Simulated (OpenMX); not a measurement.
Write the native input for OpenMX 3.8.5 that does the following.

```yaml
Task: single point
Functional: PBE
Potentials_or_basis: OpenMX 2013 PBE set, Au7.0-s3p2d2f1, Mn6.0-s3p2d2, grid cutoff 400 Ry
k_mesh: 7 × 7 × 7
Occupations: fermi-dirac, width 0.05 eV
Spin: collinear spin, ferromagnetic start
Starting_moments: "[0.0, 4.0] μB"
Mixing_scheme: rmm-diisk
SCF_threshold: 1e-08 Ha
Solver: band
Max_SCF_cycles: 160
```

The system is MnAu.

```
Au Mn
1.0
     3.18872    0.00000    0.00000
     0.00000    3.18872    0.00000
     0.00000    0.00000    3.30986
Au Mn
1 1
Cartesian
  0.0000 0.0000 0.0000
  1.5944 1.5944 1.6549
```

The cell comes from a database or a generator and needn't be the stable form of this composition.

One way to write it, as run:

MnAu.dat

```
System.CurrrentDirectory             ./
System.Name                          MnAu
DATA.PATH                            ./DFT_DATA13
level.of.stdout                      1
level.of.fileout                     0
Species.Number                       2
<Definition.of.Atomic.Species
  Au  Au7.0-s3p2d2f1         Au_PBE13
  Mn  Mn6.0-s3p2d2           Mn_PBE13
Definition.of.Atomic.Species>

Atoms.Number                         2
Atoms.SpeciesAndCoordinates.Unit     FRAC
<Atoms.SpeciesAndCoordinates
    1  Au    0.0000000000    0.0000000000    0.0000000000   8.500  8.500
    2  Mn    0.5000000000    0.5000000000    0.5000000000   9.500  5.500
Atoms.SpeciesAndCoordinates>

Atoms.UnitVectors.Unit               Ang
<Atoms.UnitVectors
     3.1887250000    0.0000000000    0.0000000000
     0.0000000000    3.1887250000    0.0000000000
     0.0000000000    0.0000000000    3.3098630000
Atoms.UnitVectors>

scf.XcType                           GGA-PBE
scf.SpinPolarization                 on
scf.ElectronicTemperature            580.226
scf.energycutoff                     400.0
scf.maxIter                          160
scf.EigenvalueSolver                 band
scf.Kgrid                            7 7 7
scf.Mixing.Type                      rmm-diisk
scf.Init.Mixing.Weight               0.01
scf.Min.Mixing.Weight                0.001
scf.Max.Mixing.Weight                0.2
scf.Mixing.History                   40
scf.Mixing.StartPulay                15
scf.criterion                        1.0e-8
scf.stress.tensor                    on
MD.Type                              nomd
```

Potentials or basis: OpenMX 2013 PBE set, Au7.0-s3p2d2f1, Mn6.0-s3p2d2, grid cutoff 400 Ry.

Run with:

```console
$ openmx MnAu.dat -nt 1 > MnAu.std
```

Results of the run:

* Pressure: 0.1 GPa
* Band gap on the k mesh: none (metal or under the smearing width)
* Net moment: 4.30 μB per cell
* Site moments: Au -0.04; Mn +4.34 μB
* Mulliken charges: Au -0.47; Mn +0.47 e

Caveat: Mulliken charges move with the basis; the basis of atomic orbitals isn't converged, which shifts pressures, moduli and gaps.

Wall time 3.3 min on 1 thread of Arm Neoverse V2 (shared host), peak memory 0.96 GiB.
